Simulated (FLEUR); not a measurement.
# CuO (P4/mmm) in FLEUR: further runs

The runs below take CuO through band structure, equation of state, with PBEsol.

Everything below comes from runs of FLEUR MaX-R8.1 (later development tree). Logs are shortened: lines on timing, memory, paths and dates and some standing lists are left out, and cuts for length are marked.

## 1. The structure

Symmetry: P4/mmm, No. 123, tetragonal system. Conventional cell: a = 4.161 Å, b = 4.161 Å, c = 3.888 Å, α = 90.00°, β = 90.00°, γ = 90.00°. Cu (site symmetry mmm) is surrounded by 4 O at 1.94 to 2.08 Å. Cu (site symmetry 4/mmm) is surrounded by 6 O at 1.94 to 2.08 Å. Around O (site symmetry 4/mmm) lie 6 Cu at 1.94 to 2.08 Å. O (site symmetry mmm) has 4 Cu at 1.94 to 2.08 Å as nearest neighbours.

Measurements of this composition are mostly on another form, of space group No. 15.

## 2. Band structure, PBEsol

File inp.xml:

```xml
<?xml version="1.0" encoding="UTF-8" standalone="no"?>
<fleurInput fleurInputVersion="0.39">
   <comment>
      CuO                                                                                                 
   </comment>
   <calculationSetup>
      <cutoffs Kmax="5.08" Gmax="15.7" GmaxXC="15.7" numbands="0"/>
      <scfLoop itmax="60" minDistance="0.00001" maxIterBroyd="15" imix="Anderson" alpha="0.05" precondParam="0.0" spinf="2.0" sdNocoIR="T"/>
      <coreElectrons ctail="T" frcor="F" kcrel="0" coretail_lmax="0"/>
      <xcFunctional name="PBEs" relativisticCorrections="F"/>
      <magnetism jspins="1"/>
      <soc l_soc="F" theta="0.0" phi="0.0" spav="F"/>
      <expertModes spex="0" secvar="F"/>
      <geometryOptimization l_f="F" forcealpha="1.0" forcemix="BFGS" epsdisp="0.00001" epsforce="0.00001"/>
      <ldaU l_linMix="F" mixParam="0.05" spinf="1.0"/>
   </calculationSetup>
   <cell>
      <bzIntegration valenceElectrons="75.0" mode="hist" fermiSmearingEnergy="0.00183747">
         <kPointListSelection listName="default-1"/>
         <!-- k-points included here -->
         <xi:include xmlns:xi="http://www.w3.org/2001/XInclude" href="kpts.xml"> </xi:include>
      </bzIntegration>
      <!-- symmetry operations included here -->
      <xi:include xmlns:xi="http://www.w3.org/2001/XInclude" href="sym.xml"> </xi:include>
[... 42 lines left out ...]
         <relPos label="                   2">.0000000000 1.000/2.000 1.000/2.000</relPos>
         <force calculate="T" relaxXYZ="TTT"/>
      </atomGroup>
      <atomGroup species="Copper (Cu)">
         <relPos label="                   3">.0000000000 .0000000000 .0000000000</relPos>
         <force calculate="T" relaxXYZ="TTT"/>
      </atomGroup>
      <atomGroup species="Oxygen (O)">
         <relPos label="                   4">.0000000000 .0000000000 1.000/2.000</relPos>
         <force calculate="T" relaxXYZ="TTT"/>
      </atomGroup>
      <atomGroup species="Oxygen (O)">
         <relPos label="                   5">1.000/2.000 .0000000000 .0000000000</relPos>
         <relPos label="                   6">.0000000000 1.000/2.000 .0000000000</relPos>
         <force calculate="T" relaxXYZ="TTT"/>
      </atomGroup>
   </atomGroups>
   <output dos="F" band="F" slice="F">
      <checks vchk="F" cdinf="F"/>
      <bandDOS minEnergy="-.5*Htr" maxEnergy="0.5*Htr" sigma="0.015" storeEVData="T"/>
      <vacuumDOS vacdos="F" integ="F" star="F" nstars="0" locx1="0.0" locy1="0.0" locx2="0.0" locy2="0.0" nstm="0" tworkf="0.0"/>
      <unfoldingBand unfoldBand="F" supercellX="1" supercellY="1" supercellZ="1"/>
      <plotting iplot="0" polar="F">
         <plot TwoD="T" vec1="  1.0  0.0  0.0" vec2="  0.0  1.0  0.0" vec3="  0.0  0.0  1.0" zero="  0.0  0.0  0.0" file="plot"/>
      </plotting>
      <chargeDensitySlicing numkpt="0" minEigenval="0.0" maxEigenval="0.0" nnne="0" pallst="F"/>
      <specialOutput eonly="F"/>
      <moessbauerParams electricFieldGradient="T" isomerShift="T" coreHyperfine="T" valenceHyperfine="T"/>
      <magneticCircularDichroism mcd="F" energyLo="-10.0" energyUp="0.0"/>
   </output>
  <!-- We include the file relax.xml here to enable relaxations (see documentation) -->
  <xi:include xmlns:xi="http://www.w3.org/2001/XInclude" href="relax.xml"> <xi:fallback/> </xi:include>
</fleurInput>
```

File crystal.txt:

```
CuO
&input cartesian=F /
4.1609370000  0.0000000000  0.0000000000
0.0000000000  4.1609370000  0.0000000000
0.0000000000  0.0000000000  3.8876430000
1.8897261246
1.0 1.0 1.0

6
29 0.5000000000  0.0000000000  0.5000000000
29 0.0000000000  0.5000000000  0.5000000000
29 0.0000000000  0.0000000000  0.0000000000
8 0.0000000000  0.0000000000  0.5000000000
8 0.5000000000  0.0000000000  0.0000000000
8 0.0000000000  0.5000000000  0.0000000000

&kpt div1=7 div2=7 div3=7 gamma=T /
```

File inp.xml (bands):

```
<?xml version="1.0" encoding="UTF-8" standalone="no"?>
<fleurInput fleurInputVersion="0.39">
   <comment>
      CuO                                                                                                 
   </comment>
   <calculationSetup>
      <cutoffs Kmax="5.08" Gmax="15.7" GmaxXC="15.7" numbands="0"/>
      <scfLoop itmax="60" minDistance="0.00001" maxIterBroyd="15" imix="Anderson" alpha="0.05" precondParam="0.0" spinf="2.0" sdNocoIR="T"/>
      <coreElectrons ctail="T" frcor="F" kcrel="0" coretail_lmax="0"/>
      <xcFunctional name="PBEs" relativisticCorrections="F"/>
      <magnetism jspins="1"/>
      <soc l_soc="F" theta="0.0" phi="0.0" spav="F"/>
      <expertModes spex="0" secvar="F"/>
      <geometryOptimization l_f="F" forcealpha="1.0" forcemix="BFGS" epsdisp="0.00001" epsforce="0.00001"/>
      <ldaU l_linMix="F" mixParam="0.05" spinf="1.0"/>
   </calculationSetup>
   <cell>
      <bzIntegration valenceElectrons="75.0" mode="hist" fermiSmearingEnergy="0.00183747">
         <kPointListSelection listName="path-1"/>
         <!-- k-points included here -->
         <xi:include xmlns:xi="http://www.w3.org/2001/XInclude" href="kpts.xml"> </xi:include>
      </bzIntegration>
      <!-- symmetry operations included here -->
[... 43 lines left out ...]
         <relPos label="                   2">.0000000000 1.000/2.000 1.000/2.000</relPos>
         <force calculate="T" relaxXYZ="TTT"/>
      </atomGroup>
      <atomGroup species="Copper (Cu)">
         <relPos label="                   3">.0000000000 .0000000000 .0000000000</relPos>
         <force calculate="T" relaxXYZ="TTT"/>
      </atomGroup>
      <atomGroup species="Oxygen (O)">
         <relPos label="                   4">.0000000000 .0000000000 1.000/2.000</relPos>
         <force calculate="T" relaxXYZ="TTT"/>
      </atomGroup>
      <atomGroup species="Oxygen (O)">
         <relPos label="                   5">1.000/2.000 .0000000000 .0000000000</relPos>
         <relPos label="                   6">.0000000000 1.000/2.000 .0000000000</relPos>
         <force calculate="T" relaxXYZ="TTT"/>
      </atomGroup>
   </atomGroups>
   <output dos="F" band="T" slice="F">
      <checks vchk="F" cdinf="F"/>
      <bandDOS minEnergy="-.5*Htr" maxEnergy="0.5*Htr" sigma="0.015" storeEVData="T"/>
      <vacuumDOS vacdos="F" integ="F" star="F" nstars="0" locx1="0.0" locy1="0.0" locx2="0.0" locy2="0.0" nstm="0" tworkf="0.0"/>
      <unfoldingBand unfoldBand="F" supercellX="1" supercellY="1" supercellZ="1"/>
      <plotting iplot="0" polar="F">
         <plot TwoD="T" vec1="  1.0  0.0  0.0" vec2="  0.0  1.0  0.0" vec3="  0.0  0.0  1.0" zero="  0.0  0.0  0.0" file="plot"/>
      </plotting>
      <chargeDensitySlicing numkpt="0" minEigenval="0.0" maxEigenval="0.0" nnne="0" pallst="F"/>
      <specialOutput eonly="F"/>
      <moessbauerParams electricFieldGradient="T" isomerShift="T" coreHyperfine="T" valenceHyperfine="T"/>
      <magneticCircularDichroism mcd="F" energyLo="-10.0" energyUp="0.0"/>
   </output>
  <!-- We include the file relax.xml here to enable relaxations (see documentation) -->
  <xi:include xmlns:xi="http://www.w3.org/2001/XInclude" href="relax.xml"> <xi:fallback/> </xi:include>
</fleurInput>
```

Potentials or basis: all-electron, FLAPW.

The run is started by

```
$ inpgen -f crystal.txt -profile fastHighL
$ # inp.xml edited to the form shown
$ fleur_MPI
$ fleur_MPI   # second run, on inp.xml (bands)
```

The program printed:

```text
Welcome to FLEUR        (www.flapw.de)
      MaX-Release 8.1          (www.max-centre.eu)

 ========== k-point set info ==========
 Selected k-point list: default-1
 k-point list type: mesh
 7 x 7 x 7
 Number of k points: 40

 ------------Calculation Setup---------------------------
 Number of MPI-tasks      :            1
 Number of PE/node        :            1
 Number of OMP-threads    :            1
 Most efficient MPI parallelization for:
           1           2           4           5           8          10          20          40
 Additional eigenvalue parallelization possible
 Number of basis functions:         1228
 Approximate size of matrices (H+S) per k-point:         0.022 GB
 --------------------------------------------------------
 Iteration:     1   Distance:      46.61278244 me/bohr^3
 Iteration:     2   Distance:      35.32896813 me/bohr^3
 Iteration:     3   Distance:      14.76523879 me/bohr^3
 Iteration:     4   Distance:      13.05858643 me/bohr^3
 Iteration:     5   Distance:       6.65046423 me/bohr^3
 Iteration:     6   Distance:       4.85160430 me/bohr^3
 Iteration:     7   Distance:       3.76823937 me/bohr^3
 Iteration:     8   Distance:       1.88773088 me/bohr^3
 Iteration:     9   Distance:       1.26340598 me/bohr^3
 Iteration:    10   Distance:       0.89191164 me/bohr^3
[... 6 lines left out ...]
 Iteration:    17   Distance:       0.01242607 me/bohr^3
 Iteration:    18   Distance:       0.00752416 me/bohr^3
 Iteration:    19   Distance:       0.00164053 me/bohr^3
 Iteration:    20   Distance:       0.00108849 me/bohr^3
 Iteration:    21   Distance:       0.00072753 me/bohr^3
 Iteration:    22   Distance:       0.00018174 me/bohr^3
 Iteration:    23   Distance:       0.00003883 me/bohr^3
 Iteration:    24   Distance:       0.00001850 me/bohr^3
 Iteration:    25   Distance:       0.00001134 me/bohr^3
 Iteration:    26   Distance:       0.00000390 me/bohr^3

 ********************************************************************
 Run finished successfully
 Stop message:
   all done
 ********************************************************************
```

Wall time 15 min (1 thread of Arm Neoverse V1, shared host); peak memory 0.13 GiB.

What came out:

* Free energy: -141117.6324 eV
* Band gap along the path: none (metal or under the smearing width)
* Valence electrons inside the program's atomic spheres: Cu 17.12, 17.09; O 4.69, 4.64 (radii Cu 1.93, O 1.47 bohr)

Levels at the corners of the path, in eV from the Fermi level:
| point | band 34 | band 35 | band 36 | band 37 | band 38 | band 39 | band 40 | band 41 | band 42 | band 43 |
| --- | --- | --- | --- | --- | --- | --- | --- | --- | --- | --- |
| Γ | -1.72 | -1.51 | -1.48 | -1.48 | -1.48 | -1.38 | 1.22 | 5.94 | 7.43 | 8.71 |
| X | -1.66 | -1.56 | -1.50 | -0.99 | -0.74 | -0.66 | 3.73 | 3.90 | 8.37 | 8.46 |
| M | -1.46 | -1.39 | -0.77 | -0.48 | -0.48 | 0.95 | 3.52 | 6.18 | 6.18 | 8.32 |
| Γ | -1.72 | -1.51 | -1.48 | -1.48 | -1.48 | -1.38 | 1.22 | 5.94 | 7.43 | 8.71 |
| Z | -1.14 | -1.14 | -0.77 | -0.19 | -0.19 | 0.00 | 5.04 | 6.63 | 7.57 | 7.57 |
| R | -1.09 | -0.85 | -0.45 | -0.08 | 1.17 | 1.23 | 4.57 | 6.40 | 7.44 | 8.05 |
| A | -0.37 | 0.17 | 1.21 | 1.21 | 1.28 | 1.28 | 1.80 | 6.80 | 8.13 | 8.13 |
| Z | -1.14 | -1.14 | -0.77 | -0.19 | -0.19 | 0.00 | 5.04 | 6.63 | 7.57 | 7.57 |
| X | -1.66 | -1.56 | -1.50 | -0.99 | -0.74 | -0.66 | 3.73 | 3.90 | 8.37 | 8.46 |
| R | -1.09 | -0.85 | -0.45 | -0.08 | 1.17 | 1.23 | 4.57 | 6.40 | 7.44 | 8.05 |
| M | -1.46 | -1.39 | -0.77 | -0.48 | -0.48 | 0.95 | 3.52 | 6.18 | 6.18 | 8.32 |
| A | -0.37 | 0.17 | 1.21 | 1.21 | 1.28 | 1.28 | 1.80 | 6.80 | 8.13 | 8.13 |

Core levels (eV from the Fermi level):
| atom | levels |
| --- | --- |
| 1 Cu | 1s1/2 -8838.2, 2s1/2 -1058.7, 2p1/2 -927.4, 2p3/2 -907.0 |
| 2 Cu | 1s1/2 -8838.2, 2s1/2 -1058.7, 2p1/2 -927.4, 2p3/2 -907.0 |
| 3 Cu | 1s1/2 -8838.6, 2s1/2 -1059.2, 2p1/2 -927.9, 2p3/2 -907.5 |
| 4 O | 1s1/2 -505.3 |
| 5 O | 1s1/2 -503.9 |
| 6 O | 1s1/2 -503.9 |

Caveat: an odd number of electrons without spin polarisation forces a metal; a magnetic or distorted state may lie lower; the run has no spin polarisation; semilocal functionals often make such compounds metallic where correlation or magnetic order opens a gap, which also shifts bond lengths.

(Continued in part 2 of 2.)
